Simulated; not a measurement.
Density of states of Cu3N

```yaml
crystal:
  lattice:
    - [3.81471, 0.00000, 0.00000]
    - [0.00000, 3.81471, 0.00000]
    - [0.00000, 0.00000, 3.81471]
  atoms:
    - { symbol: Cu, position: [0.00000, 0.00000, 0.50000] }
    - { symbol: Cu, position: [0.00000, 0.50000, 0.00000] }
    - { symbol: Cu, position: [0.50000, 0.00000, 0.00000] }
    - { symbol: N, position: [0.00000, 0.00000, 0.00000] }
```

Structure from Materials Project entry mp-1933 (possibly hypothetical), not relaxed further.

Theory: DFT, r2SCAN, all-electron LAPW, scalar-relativistic.

Settings: a Γ-centred 11×11×11 k mesh, Fermi–Dirac smearing of 0.08 eV, basis error target 1 meV/atom, no spin polarisation.

States per eV and cell, averaged over 0.6 eV, from -8.2 to 5.4 eV, with energies (bin centres) from the valence-band top; empty bins are left out. The partial columns, the largest 4 alone, are projections on Löwdin-orthogonalised atomic shells (those that the program's projection atoms carry: the occupied ones and, for some elements, an empty d or f shell; other empty shells have no column), summed over atoms of an element. Weights on diffuse s and p shells depend on that basis and aren't pure angular character.

```
E (eV)  total  Cu 3d  N 2p  Cu 4s  N 2s
  -8.0   1.59   0.49  0.86   0.23  0.00
  -7.4   2.75   0.77  1.55   0.38  0.02
  -6.8   1.95   0.56  1.15   0.18  0.03
  -6.2   2.43   0.76  1.50   0.11  0.02
  -5.6   1.21   0.32  0.82   0.04  0.01
  -5.0   0.28   0.11  0.09   0.07  0.00
  -4.4   0.72   0.41  0.01   0.28  0.00
  -3.8   5.26   4.65  0.07   0.51  0.00
  -3.2  14.26  13.67  0.10   0.41  0.01
  -2.6  15.80  15.38  0.09   0.23  0.03
  -2.0   6.82   6.47  0.10   0.19  0.01
  -1.4   4.21   2.98  0.71   0.41  0.01
  -0.8   2.22   1.38  0.54   0.23  0.00
  -0.2   0.50   0.29  0.12   0.08  0.00
   0.4   0.06   0.00  0.00   0.00  0.00
   1.0   0.36   0.03  0.01   0.01  0.01
   1.6   0.90   0.17  0.07   0.10  0.10
   2.2   1.91   0.37  0.26   0.37  0.22
   2.8   0.99   0.14  0.15   0.18  0.06
   3.4   2.18   0.25  0.33   0.72  0.13
   4.0   1.12   0.08  0.15   0.38  0.02
   4.6   1.38   0.09  0.21   0.56  0.00
   5.2   1.12   0.05  0.12   0.53  0.01
```

Problem. Which of the resolved shells contributes most in the top eV of the valence band?

Solution. Cu 3d, with 61 % of all states there; N 2p follows with 24 %.

Problem. Where is the centre of the filled Cu 3d states between -14 eV and the top of the filled states?

Solution. -2.89 eV from the valence-band top.

Timing: the run behind this (4 atoms in its input) needed 87 s on one thread (processor not recorded). The program was a development build.
